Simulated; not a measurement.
The system is MgO2.

```
CELL_PARAMETERS angstrom
4.82861 0.00000 0.00000
0.00000 4.82861 0.00000
0.00000 0.00000 4.82861
ATOMIC_POSITIONS crystal
Mg 0.00000 0.00000 0.00000
Mg 0.50000 0.00000 0.50000
Mg 0.50000 0.50000 0.00000
Mg 0.00000 0.50000 0.50000
O 0.58942 0.91058 0.08942
O 0.91058 0.08942 0.58942
O 0.08942 0.58942 0.91058
O 0.41058 0.41058 0.41058
O 0.58942 0.58942 0.58942
O 0.91058 0.41058 0.08942
O 0.08942 0.91058 0.41058
O 0.41058 0.08942 0.91058
```

The cell is a database's computed one.

* Program: an electronic-structure code
* Task: relaxation of cell and atoms
* Functional: revPBE
* Potentials or basis: built-in PAW
* Cutoff: 420 eV (not typed: the program's choice for these potentials)
* k mesh: 6 × 6 × 6
* Occupations: fermi-dirac, width 0.05 eV
* Spin: no spin polarisation

At the start: volume 9.38 Å³/atom.

Task: How do energy, volume and symmetry change on relaxing?

Result: It ends after 8 steps and the volume is 10.06 Å³/atom (+7.2 %); space group Pa-3 (No. 205, to 0.05 Å).

Step by step:
```csv
step,energy change (eV),largest force (eV/Å),volume (Å³)
1,0.0000,0.0208,112.58
2,-0.1361,0.0178,116.03
3,-0.1766,0.0104,119.71
4,-0.1756,0.0040,120.00
5,-0.2261,0.0021,120.00
6,-0.2247,0.0048,120.64
7,-0.2244,0.0020,120.70
8,-0.2279,0.0022,120.70
```

Final structure:
```
Mg O
1.0
     4.94205    0.00000    0.00000
     0.00000    4.94205    0.00000
     0.00000    0.00000    4.94205
Mg O
4 8
Direct
  0.00000 0.00000 0.00000
  0.50000 0.00000 0.50000
  0.50000 0.50000 0.00000
  0.00000 0.50000 0.50000
  0.58818 0.91182 0.08818
  0.91182 0.08818 0.58818
  0.08818 0.58818 0.91182
  0.41182 0.41182 0.41182
  0.58818 0.58818 0.58818
  0.91182 0.41182 0.08818
  0.08818 0.91182 0.41182
  0.41182 0.08818 0.91182
```

Caveat: the plane-wave basis is chosen anew once the cell has moved, so the energies of steps on either side of that aren't comparable; the pressure holds a Pulay correction of +0.7 GPa for the finite cutoff; the PAW data sets come from PBE, with cores solved anew for the run's functional, which leaves a small shift of forces and pressure.

The revPBE cell relaxation behind this (12 atoms in its input) took 16 s on 4 threads of Arm Neoverse V2, with a peak memory of 0.56 GiB. The command was `dft run input.yaml --threads 4 --pin off --max-ram 11264MiB --backend cpu --events-out ev --progress --plain --runs-dir out`. The host was shared with other jobs. The program was a development build.
